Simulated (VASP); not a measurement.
# MgSe: single point with PBE

Crystal: MgSe.

```
CELL_PARAMETERS angstrom
4.22147 0.00000 0.00000
-2.11073 3.65590 0.00000
0.00000 0.00000 6.81672
ATOMIC_POSITIONS crystal
Se 0.33333 0.66667 0.37669
Se 0.66667 0.33333 0.87669
Mg 0.33333 0.66667 0.99831
Mg 0.66667 0.33333 0.49831
```

The cell comes from a database or a generator and needn't be the stable form of this composition.

* Program: VASP 6.6.1
* Task: single point
* Functional: PBE
* Potentials or basis: VASP PAW PBE potentials, release 64 (Se_GW, Mg_GW)
* Cutoff: 500 eV
* k mesh: 3 × 3 × 2
* Occupations: gaussian, width 0.02 eV
* Spin: no spin polarisation
* Further INCAR settings: ALGO = Fast; EDIFF = 1e-07

| Property | Result |
| --- | --- |
| Pressure | 1.3 GPa |
| Largest force | 0.017 eV/Å |
| Band gap on the k mesh | 2.64 eV, direct |

Forces in eV/Å, atoms in the order of the input:
```
Se   0.000  0.000  0.017
Se   0.000  0.000  0.017
Mg   0.000  0.000 -0.017
Mg   0.000  0.000 -0.017
```

Stress tensor (GPa, compression positive):
```
1.57 0.00 0.00
0.00 1.57 0.00
0.00 0.00 0.75
```

Levels at points of the mesh, in eV from the valence-band top:
```csv
k point,band 6,band 7,band 8,band 9,band 10,band 11
"(0.00, 0.00, 0.00)",-0.06,-0.06,0.00,2.64,3.90,6.77
"(0.00, 0.00, 0.50)",-0.29,-0.29,-0.29,4.16,4.16,6.96
```

It took 16 s on 1 thread of Intel(R) Xeon(R) Platinum 8488C (Sapphire Rapids), with other jobs on the host, peak memory 0.2 GiB.

Caveat: the k mesh is coarse (spacing up to 0.57 Å⁻¹), so the values aren't converged. A hybrid or GW would open this gap; PBE tends to underestimate it.
